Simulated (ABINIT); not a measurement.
# LaSe (Fm-3m) in ABINIT: settings compared, part 2 of 2

ABINIT 10.8.3 (patched build). The steps go on from the part before.

**3. Equation of state, PBE**

File run.abi:

```
ndtset 7
getwfk -1
scalecart1 3*0.9795861087
scalecart2 3*0.9864848297
scalecart3 3*0.9932883884
scalecart4 3*1.0000000000
scalecart5 3*1.0066227096
scalecart6 3*1.0131594038
scalecart7 3*1.0196128224

pp_dirpath "./"
pseudos "La.GGA_PBE-JTH.xml, Se.GGA_PBE-JTH.xml"

acell 3*1.0
rprim
     0.0000000000     5.7258701576     5.7258701576
     5.7258701576     0.0000000000     5.7258701576
     5.7258701576     5.7258701576     0.0000000000
ntypat 2
znucl 57 34
natom 2
typat 1 2
xred
     0.0000000000     0.0000000000     0.0000000000
     0.5000000000     0.5000000000     0.5000000000

ecut 20.0
pawecutdg 40.0

kptopt 1
ngkpt 8 8 8
nshiftk 1
shiftk 0.0 0.0 0.0

ixc 11

nband 16
occopt 3
tsmear 0.05 eV

nstep 100
tolvrs 1.0e-9

iomode 3
prtwf 1
prtden 0
prteig 0
prtebands 0
enunit 2
```

Potentials or basis: JTH PAW PBE v2.0.

Command:

```sh
abinit run.abi > log 2>&1
```

run.abo:

```text
.Version 10.8.3 of ABINIT
 DATASET    1 : space group Fm -3 m (#225); Bravais cF (face-center cubic)
================================================================================
 Values of the parameters that define the memory need for DATASET  1.
     intxc =       0    ionmov =       0      iscf =      17    lmnmax =      32
     lnmax =       8     mgfft =      32  mpssoang =       4    mqgrid =    3001
     natom =       2  nloc_mem =       2    nspden =       1   nspinor =       1
    nsppol =       1      nsym =      48    n1xccc =       1    ntypat =       2
    occopt =       3   xclevel =       2
       mpw =        1540          nfft =       32768          nkpt =          29
 PAW method is used; the additional fine FFT grid is defined by:
   mgfftf=        48    nfftf =    110592
================================================================================
================================================================================
[... 71 lines left out ...]
 DATASET    7 : space group Fm -3 m (#225); Bravais cF (face-center cubic)
================================================================================
 Values of the parameters that define the memory need for DATASET  7.
     intxc =       0    ionmov =       0      iscf =      17    lmnmax =      32
     lnmax =       8     mgfft =      36  mpssoang =       4    mqgrid =    3001
     natom =       2  nloc_mem =       2    nspden =       1   nspinor =       1
    nsppol =       1      nsym =      48    n1xccc =       1    ntypat =       2
    occopt =       3   xclevel =       2
       mpw =        1727          nfft =       46656          nkpt =          29
 PAW method is used; the additional fine FFT grid is defined by:
   mgfftf=        48    nfftf =    110592
================================================================================
================================================================================

--------------------------------------------------------------------------------
------------- Echo of variables that govern the present computation ------------
--------------------------------------------------------------------------------
 -outvars: echo values of preprocessed input variables --------
            acell      1.0000000000E+00  1.0000000000E+00  1.0000000000E+00 Bohr
              amu      1.38905500E+02  7.89600000E+01
             ecut      2.00000000E+01 Hartree
           enunit           2
           getwfk          -1
              ixc          11
           jdtset        1    2    3    4    5    6    7
         kptrlatt        8    0    0      0    8    0      0    0    8
          kptrlen1     6.34583971E+01
          kptrlen2     6.39053020E+01
          kptrlen3     6.43460421E+01
          kptrlen4     6.47808259E+01
          kptrlen5     6.52098505E+01
          kptrlen6     6.56333029E+01
          kptrlen7     6.60513607E+01
            natom           2
            nband          16
           ndtset           7
            ngfft1         32      32      32
            ngfft2         36      36      36
            ngfft3         36      36      36
            ngfft4         36      36      36
            ngfft5         36      36      36
            ngfft6         36      36      36
            ngfft7         36      36      36
          ngfftdg          48      48      48
             nkpt          29
            nstep         100
             nsym          48
           ntypat           2
           occopt           3
[... 42 lines left out ...]
                       3.0698729914E+00  3.0698729914E+00  3.0698729914E+00
           xangst7     0.0000000000E+00  0.0000000000E+00  0.0000000000E+00
                       3.0894268498E+00  3.0894268498E+00  3.0894268498E+00
            xcart1     0.0000000000E+00  0.0000000000E+00  0.0000000000E+00
                       5.6089828666E+00  5.6089828666E+00  5.6089828666E+00
            xcart2     0.0000000000E+00  0.0000000000E+00  0.0000000000E+00
                       5.6484840473E+00  5.6484840473E+00  5.6484840473E+00
            xcart3     0.0000000000E+00  0.0000000000E+00  0.0000000000E+00
                       5.6874403410E+00  5.6874403410E+00  5.6874403410E+00
            xcart4     0.0000000000E+00  0.0000000000E+00  0.0000000000E+00
                       5.7258701576E+00  5.7258701576E+00  5.7258701576E+00
            xcart5     0.0000000000E+00  0.0000000000E+00  0.0000000000E+00
                       5.7637909329E+00  5.7637909329E+00  5.7637909329E+00
            xcart6     0.0000000000E+00  0.0000000000E+00  0.0000000000E+00
                       5.8012191951E+00  5.8012191951E+00  5.8012191951E+00
            xcart7     0.0000000000E+00  0.0000000000E+00  0.0000000000E+00
                       5.8381706321E+00  5.8381706321E+00  5.8381706321E+00
             xred      0.0000000000E+00  0.0000000000E+00  0.0000000000E+00
                       5.0000000000E-01  5.0000000000E-01  5.0000000000E-01
            znucl       57.00000   34.00000

================================================================================

 chkinp: Checking input parameters for consistency, jdtset=   1.

 chkinp: Checking input parameters for consistency, jdtset=   2.
[... 40 lines left out ...]
 getcut: wavevector=  0.0000  0.0000  0.0000  ngfft=  48  48  48
         ecut(hartree)=     40.000   => boxcut(ratio)=   2.12543

--- Pseudopotential description ------------------------------------------------
- pspini: atom type   1  psp file is ./La.GGA_PBE-JTH.xml
 Pseudopotential format is: paw10
 basis_size (lnmax)=  8 (lmn_size= 32), orbitals=   0   0   1   1   2   2   3   3
 Spheres core radius: rc_sph= 2.51647158
 Shapefunction is SIN type: shapef(r)=[sin(pi*r/rshp)/(pi*r/rshp)]**2
 Radius for shape functions =  1.95079210
 Compensation charge density is not taken into account in XC energy/potential

- pspini: atom type   2  psp file is ./Se.GGA_PBE-JTH.xml
 Pseudopotential format is: paw10
 basis_size (lnmax)=  4 (lmn_size=  8), orbitals=   0   0   1   1
 Spheres core radius: rc_sph= 2.21132333
 Shapefunction is BESSEL type: shapef(r,l)=aa(1,l)*jl(q(1,l)*r)+aa(2,l)*jl(q(2,l)*r)
 Radius for shape functions =  2.00656599
 Compensation charge density is not taken into account in XC energy/potential

   1.61065651E+03                                ecore*ucvol(ha*bohr**3)
--------------------------------------------------------------------------------

================================================================================

--- !BeginCycle
iteration_state: {dtset: 1, }
solver: {iscf: 17, nstep: 100, nline: 4, wfoptalg: 10, }
tolerances: {tolvrs: 1.00E-09, }
...
[... 1300 lines left out ...]
-Cartesian components of stress tensor (GPa)         [Pressure= -2.1086E+00 GPa]
- sigma(1 1)=  2.10862776E+00  sigma(3 2)=  0.00000000E+00
- sigma(2 2)=  2.10862776E+00  sigma(3 1)=  0.00000000E+00
- sigma(3 3)=  2.10862776E+00  sigma(2 1)=  0.00000000E+00

== END DATASET(S) ==============================================================
================================================================================

 -outvars: echo values of variables after computation  --------
            acell      1.0000000000E+00  1.0000000000E+00  1.0000000000E+00 Bohr
           etotal1    -4.1726945695E+01
           etotal2    -4.1728549945E+01
           etotal3    -4.1729664375E+01
           etotal4    -4.1730337001E+01
           etotal5    -4.1730617170E+01
           etotal6    -4.1730548024E+01
           etotal7    -4.1730161382E+01
            fcart1    -0.0000000000E+00 -0.0000000000E+00 -0.0000000000E+00
                      -0.0000000000E+00 -0.0000000000E+00 -0.0000000000E+00
            fcart2    -0.0000000000E+00 -0.0000000000E+00 -0.0000000000E+00
                      -0.0000000000E+00 -0.0000000000E+00 -0.0000000000E+00
            fcart3    -0.0000000000E+00 -0.0000000000E+00 -0.0000000000E+00
                      -0.0000000000E+00 -0.0000000000E+00 -0.0000000000E+00
            fcart4    -0.0000000000E+00 -0.0000000000E+00 -0.0000000000E+00
                      -0.0000000000E+00 -0.0000000000E+00 -0.0000000000E+00
            fcart5    -0.0000000000E+00 -0.0000000000E+00 -0.0000000000E+00
                      -0.0000000000E+00 -0.0000000000E+00 -0.0000000000E+00
[... 38 lines left out ...]
                       0.0000000000E+00  0.0000000000E+00  0.0000000000E+00
           xangst1     0.0000000000E+00  0.0000000000E+00  0.0000000000E+00
                       2.9681459073E+00  2.9681459073E+00  2.9681459073E+00
           xangst2     0.0000000000E+00  0.0000000000E+00  0.0000000000E+00
                       2.9890490320E+00  2.9890490320E+00  2.9890490320E+00
           xangst3     0.0000000000E+00  0.0000000000E+00  0.0000000000E+00
                       3.0096638148E+00  3.0096638148E+00  3.0096638148E+00
           xangst4     0.0000000000E+00  0.0000000000E+00  0.0000000000E+00
                       3.0299999979E+00  3.0299999979E+00  3.0299999979E+00
           xangst5     0.0000000000E+00  0.0000000000E+00  0.0000000000E+00
                       3.0500668080E+00  3.0500668080E+00  3.0500668080E+00
           xangst6     0.0000000000E+00  0.0000000000E+00  0.0000000000E+00
                       3.0698729914E+00  3.0698729914E+00  3.0698729914E+00
           xangst7     0.0000000000E+00  0.0000000000E+00  0.0000000000E+00
                       3.0894268498E+00  3.0894268498E+00  3.0894268498E+00
             xred      0.0000000000E+00  0.0000000000E+00  0.0000000000E+00
                       5.0000000000E-01  5.0000000000E-01  5.0000000000E-01
 Calculation completed.
```

What came out:

| Quantity | Value |
| --- | --- |
| Equilibrium volume | 28.53 Å³/atom |
| Bulk modulus | 68 GPa |
| Pressure derivative of the bulk modulus | 4.7 |

Energy against volume, from the lowest point:
```
volume (Å³/atom)  energy (meV/atom)
          26.149              49.95
          26.705              28.13
          27.262              12.96
          27.818               3.81
          28.374               0.00
          28.931               0.94
          29.487               6.20
```

Caveat: pressures at fixed basis lie under the slope of the energies.

**4. Band structure, PBE**

File run.abi:

```
# Datasets: ground state, then fixed potential
ndtset 2

# Pseudopotentials
pp_dirpath "./"
pseudos "La.GGA_PBE-JTH.xml, Se.GGA_PBE-JTH.xml"

# Structure
acell 3*1.0
rprim
     0.0000000000     5.7258701576     5.7258701576
     5.7258701576     0.0000000000     5.7258701576
     5.7258701576     5.7258701576     0.0000000000
ntypat 2
znucl 57 34
natom 2
typat 1 2
xred
     0.0000000000     0.0000000000     0.0000000000
     0.5000000000     0.5000000000     0.5000000000

# Plane-wave basis
ecut 25.0
pawecutdg 47.0

# Exchange and correlation
ixc 11

# Bands and occupations
occopt 3
tsmear 0.00183747

# SCF cycle
nstep 100

# Output
iomode 3
prtwf 0
prteig 0
prtebands 0
prtden1 1
prtvha1 1
prtvclmb1 1
prtpot1 1

# Dataset 1
kptopt1 1
ngkpt1 8 8 8
nshiftk1 1
shiftk1 0.0 0.0 0.0
nband1 16
tolvrs1 1.0e-9

# Dataset 2: bands along G-X-W-K-G-L-U-W-L-K
iscf2 -2
getden2 1
nband2 20
nbdbuf2 2
tolwfr2 1.0e-12
kptopt2 -9
ndivsm2 8
prteig2 1
kptbounds2
     0.0000000000     0.0000000000     0.0000000000
     0.5000000000     0.0000000000     0.5000000000
     0.5000000000     0.2500000000     0.7500000000
     0.3750000000     0.3750000000     0.7500000000
     0.0000000000     0.0000000000     0.0000000000
     0.5000000000     0.5000000000     0.5000000000
     0.6250000000     0.2500000000     0.6250000000
     0.5000000000     0.2500000000     0.7500000000
     0.5000000000     0.5000000000     0.5000000000
     0.3750000000     0.3750000000     0.7500000000
```

Command:

```sh
abinit run.abi > log 2>&1
```

Results (log left out):

```yaml
Free_energy: -1135.5422 eV
Pressure: 1.9 GPa
Band_gap_on_the_k_mesh: none (metal or under the smearing width)
Valence_electrons_inside_the_program's_atomic_spheres: La 7.93; Se 4.02
```

Levels at the corners of the path, in eV from the Fermi level:
```csv
point,band 4,band 5,band 6,band 7,band 8,band 9,band 10,band 11,band 12,band 13
Γ,-16.85,-14.14,-2.93,-2.93,-2.93,0.12,0.12,0.12,1.01,1.01
X,-17.05,-13.98,-3.72,-3.12,-3.12,-1.77,1.53,1.54,1.64,1.64
W,-17.21,-13.52,-4.50,-3.71,-3.71,0.48,0.48,1.59,1.59,1.65
K,-16.99,-13.55,-4.31,-3.81,-3.76,-0.45,1.35,1.44,1.59,1.65
Γ,-16.85,-14.14,-2.93,-2.93,-2.93,0.12,0.12,0.12,1.01,1.01
L,-16.89,-12.82,-5.62,-4.47,-4.47,1.00,1.39,1.39,1.68,1.68
U,-16.99,-13.55,-4.31,-3.81,-3.76,-0.45,1.35,1.44,1.59,1.65
W,-17.21,-13.52,-4.50,-3.71,-3.71,0.48,0.48,1.59,1.59,1.65
L,-16.89,-12.82,-5.62,-4.47,-4.47,1.00,1.39,1.39,1.68,1.68
K,-16.99,-13.55,-4.31,-3.81,-3.76,-0.45,1.35,1.44,1.59,1.65
```

Caveat: spin-orbit coupling is left out, which moves the levels of the heavy elements.

**5. Equation of state, LDA**

File run.abi:

```
# Datasets: one volume each
ndtset 7
getwfk -1
scalecart1 3*0.9795861087
scalecart2 3*0.9864848297
scalecart3 3*0.9932883884
scalecart4 3*1.0000000000
scalecart5 3*1.0066227096
scalecart6 3*1.0131594038
scalecart7 3*1.0196128224

# Pseudopotentials
pp_dirpath "./"
pseudos "La.LDA_PW-JTH.xml, Se.LDA_PW-JTH.xml"

# Structure
acell 4.285067094 4.285067094 4.285067094 Angstrom
rprim
     0.0000000000     0.7071067812     0.7071067812
     0.7071067812     0.0000000000     0.7071067812
     0.7071067812     0.7071067812     0.0000000000
ntypat 2
znucl 57 34
natom 2
typat 1 2
xred
     0.0000000000     0.0000000000     0.0000000000
     0.5000000000     0.5000000000     0.5000000000

# Plane-wave basis
ecut 20.0
pawecutdg 40.0

# k points
kptopt 1
ngkpt 8 8 8
nshiftk 1
shiftk 0.0 0.0 0.0

# Exchange and correlation
ixc 7

# Bands and occupations
nband 16
occopt 3
tsmear 0.00183747

# SCF cycle
nstep 100
tolvrs 1.0e-9

# Output
iomode 3
prtwf 1
prtden 0
prteig 0
prtebands 0
enunit 1
```

Potentials or basis: JTH PAW LDA v2.0.

Command:

```sh
abinit run.abi > log 2>&1
```

It converged, with:

```yaml
Equilibrium_volume: 26.76 Å³/atom
Bulk_modulus: 83 GPa
Pressure_derivative_of_the_bulk_modulus: 4.8
```

Energy against volume, from the lowest point:
```
volume (Å³/atom)  energy (meV/atom)
          26.149               3.70
          26.705               0.00
          27.262               2.35
          27.818              10.08
          28.374              22.60
          28.931              39.32
          29.487              59.79
```

Caveat: pressures at fixed basis lie under the slope of the energies. Spin-orbit coupling is left out, which matters for the levels of La.

**6. The runs side by side**

```tsv
task	level	potentials or basis	cutoff (eV)	fine-grid cutoff	gap on the mesh (eV)	pressure (GPa)	V0 of scaled cells (Å³/atom)	B0 (GPa)
band structure	revPBE	JTH PAW PBE v2.0	680	1278.94 eV	none	3.1	-	-
equation of state	PBE	JTH PAW PBE v2.0	544	1088.46 eV	-	-	28.53	68
band structure	PBE	JTH PAW PBE v2.0	680	1278.94 eV	none	1.9	-	-
equation of state	LDA	JTH PAW LDA v2.0	544	1088.46 eV	-	-	26.76	83
```

Alike in all rows: no spin polarisation; cell as given; k mesh 8 × 8 × 8; smearing fermi-dirac 0.05 eV.

Caveats: spin-orbit coupling is left out, which moves the levels of the heavy elements (some runs); pressures at fixed basis lie under the slope of the energies (some runs); the PAW data sets were made with another functional, which shifts forces and pressure a little (some runs).

Total energies depend on the potentials used, so only differences within one code and one set of settings carry meaning.
